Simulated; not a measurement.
# RbCl: elastic constants from stress and strain

```
CELL_PARAMETERS angstrom
3.74200 0.00000 0.00000
0.00000 3.74200 0.00000
0.00000 0.00000 3.74200
ATOMIC_POSITIONS crystal
Rb 0.00000 0.00000 0.00000
Cl 0.50000 0.50000 0.50000
```

Atom numbers follow the list: Rb1, Cl2.

The cell is COD entry 1011313, as deposited and not checked against the literature; nothing was relaxed.

The calculation used DFT, LDA, all-electron LAPW, scalar-relativistic.

The runs use a Γ-centred 7×7×7 k mesh, Fermi–Dirac smearing of 0.02 eV, basis error target 0.25 meV/atom, no spin polarisation.

The unstrained cell is at 1.01 GPa. Large strains and very small stresses are left out. Each strain is applied once, with fractional coordinates held (clamped ions), and σ below is the change of stress, positive in tension. One finite strain gives stress–strain coefficients at this pressure with an error of the order of the strain times third-order constants, a few per cent for each per cent of strain.

(1) With equal xy, yz and zx engineering shear strains of -1 %, the run gives σxy = -0.18 GPa and γxy = 2εxy = -0.0100. Which stiffness follows?

(2) With equal xy, yz and zx engineering shear strains of +1 %, the run gives σxy = 0.16 GPa and γxy = 2εxy = 0.0100. Which stiffness follows?

(3) The two estimates of C44 (clamped ions) differ. Why, and which value is best?

Answers

(1) C44 (clamped ions) = σxy/γxy = 18 GPa.

(2) C44 (clamped ions) = σxy/γxy = 16 GPa.

(3) Finite strains add third-order terms, which change sign with the strain; interpolating the two linearly to zero strain gives 17 GPa, the better value.

Timing: 3 timed runs behind this (inputs of 2 atoms) took 9.6 to 11 s of wall time each, on one thread of Arm Neoverse V1 or Intel Xeon Platinum 8375C (Ice Lake). Launch command: `dft run input.yaml --threads 1 --pin off --max-ram 3072MiB --backend cpu --events-out ev --progress --plain --runs-dir out`. The hosts were shared with other jobs. The program was a development build.
